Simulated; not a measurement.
# CeTe₃

Method: PBE, scalar-relativistic; no spin polarisation; PAW, 420 eV, Γ-centred 6×8×8 mesh, 0.05 eV Gaussian smearing. The datasets are the program's generated set soft_2.

```
CELL_PARAMETERS angstrom
4.41331 0.00000 0.00000
0.00000 13.41715 2.21937
0.00000 -13.41715 2.21937
ATOMIC_POSITIONS crystal
Ce 0.75000 0.09231 0.74945
Ce 0.25000 0.74945 0.09231
Te 0.25000 0.00204 0.83970
Te 0.75000 0.83970 0.00204
Te 0.25000 0.33964 0.50211
Te 0.75000 0.50211 0.33964
Te 0.75000 0.21477 0.62698
Te 0.25000 0.62698 0.21477
```

The chain of runs began from a cell as deposited in COD, expanded in volume. The relaxation changed the space group from Ama2 to Cmcm (read at 0.02 Å), so the results may not describe the measured structure.

The geometry was relaxed with PBE and stays fixed; the gap of the first row includes a band path, the others are on their meshes. A negative pressure means that the level wants a smaller cell.

```json
{"level": "PBE", "k-mesh": "6×8×8", "gap (eV)": "metal", "P (GPa)": "0.0", "f electrons (Löwdin)": "1.18", "rough cost (core-min)": "–"}
{"level": "LDA", "k-mesh": "6×8×8", "gap (eV)": "metal", "P (GPa)": "-3.8", "f electrons (Löwdin)": "1.19", "rough cost (core-min)": "1.9"}
```

(1) Give the gap and the pressure for PBEsol (6×8×8).

Answer:

(1) Gap zero (metallic), pressure -2.6 GPa; cost roughly 110 core-seconds.

**Why the levels differ.**

The pressures rise from LDA over PBEsol to PBE. The gradient terms favour an uneven density and so weaken the binding; PBEsol's are smaller than PBE's, and LDA has none.

No row holds spin–orbit coupling, which matters for elements this heavy.

Spin polarisation wasn't allowed in this run, so with an open shell this may not be the ground state. The structure is built of weakly bound layers, and this functional has no dispersion term, so their spacing and all that hangs on it (volume, the soft elastic constants, low modes, dielectric constants) are poorly given.

Pressures are a third of the stress tensor's trace; costs are rough, on shared cores (Intel(R) Xeon(R) Platinum 8375C CPU @ 2.90GHz (Ice Lake)).
